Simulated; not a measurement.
# From three elastic constants to directional properties of PIr₂

Level of theory: DFT PBEsol, scalar-relativistic, plane waves, PAW. Settings: 420 eV plane-wave cutoff, Γ-centred 14×14×14 mesh, Fermi-Dirac smearing of 0.15 eV. No spin polarisation.

The cell, relaxed at this level:
Space group Fm-3m (No. 225). a = 5.534 Å, b = 5.534 Å, c = 5.534 Å, α = 90.00°, β = 90.00°, γ = 90.00°
```csv
atom,site,symmetry,x,y,z
P,4a,m-3m,0.0000,0.0000,0.0000
Ir,8c,-43m,0.2500,0.7500,0.7500
```

In a metal, frequencies and elastic constants depend on the k mesh and the smearing, soft modes and shear constants most. Spin–orbit coupling is left out, which can shift energies with elements as heavy as these.

With ions relaxed, on the cubic axes: C11 = 623.6, C12 = 144.2, C44 = 53.2 GPa. The density is 16.282 g/cm³.

Task: Is the crystal stable against strain, and how anisotropic is it?

Result: Born's conditions hold: C11 + 2C12 = 912.0, C11 − C12 = 479.5 and C44 = 53.2 GPa are all positive. B = (C11 + 2C12)/3 = 304.0 GPa. The two shear moduli are C44 and C′ = (C11 − C12)/2 = 239.7 GPa, so Zener's ratio is A = C44/C′ = 0.22: the shear C44 is the soft one, as in NaCl, KCl, the halide perovskites and the bcc metals V, Nb, Cr and Mo. The Cauchy pressure C12 − C44 is 90.9 GPa; it would vanish for pair forces between atoms on inversion centres at zero pressure, and a positive value is usual with metallic or many-body binding, and where atoms off inversion centres relax under shear, which lowers C44.

Task: Give the sound speeds along the three symmetry directions.

Result: The Christoffel equation gives ρv² for each branch:
| direction | branch | ρv² | GPa | v (m/s) |
| --- | --- | --- | --- | --- |
| [100] | L | C11 | 623.6 | 6189 |
| [100] | T (×2) | C44 | 53.2 | 1808 |
| [110] | L | (C11 + C12 + 2C44)/2 | 437.1 | 5181 |
| [110] | T, u ∥ [001] | C44 | 53.2 | 1808 |
| [110] | T, u ∥ [1-10] | (C11 − C12)/2 | 239.7 | 3837 |
| [111] | L | (C11 + 2C12 + 4C44)/3 | 375.0 | 4799 |
| [111] | T (×2) | (C11 − C12 + C44)/3 | 177.6 | 3302 |

Task: How does Young's modulus depend on direction?

Result: Inverting gives S11 = 1.756, S12 = -0.330, S44 = 18.786 TPa⁻¹. Along a unit vector (l, m, n), 1/E = S11 − 2(S11 − S12 − S44/2)(l²m² + m²n² + n²l²), where the last bracket is 0, 1/4 and 1/3 for [100], [110] and [111]: E = 570, 185 and 151 GPa. With A < 1 the cube edge is stiffest. For a film on (001), the biaxial modulus is C11 + C12 − 2C12²/C11 = 701 GPa and the normal strain is −2C12/C11 = -0.46 times the in-plane one.

Wall-clock times: PBEsol phonon run, 65 s; PBEsol elastic-constant run (3 atoms), 2.5 min. They ran on one thread of Arm Neoverse V2. Launch command: `dft run input.yaml --threads 1 --pin off --max-ram 3072MiB --backend cpu --events-out ev --progress --plain --runs-dir out`. This isn't a like-for-like benchmark. The hosts were shared, and the program was a development build.
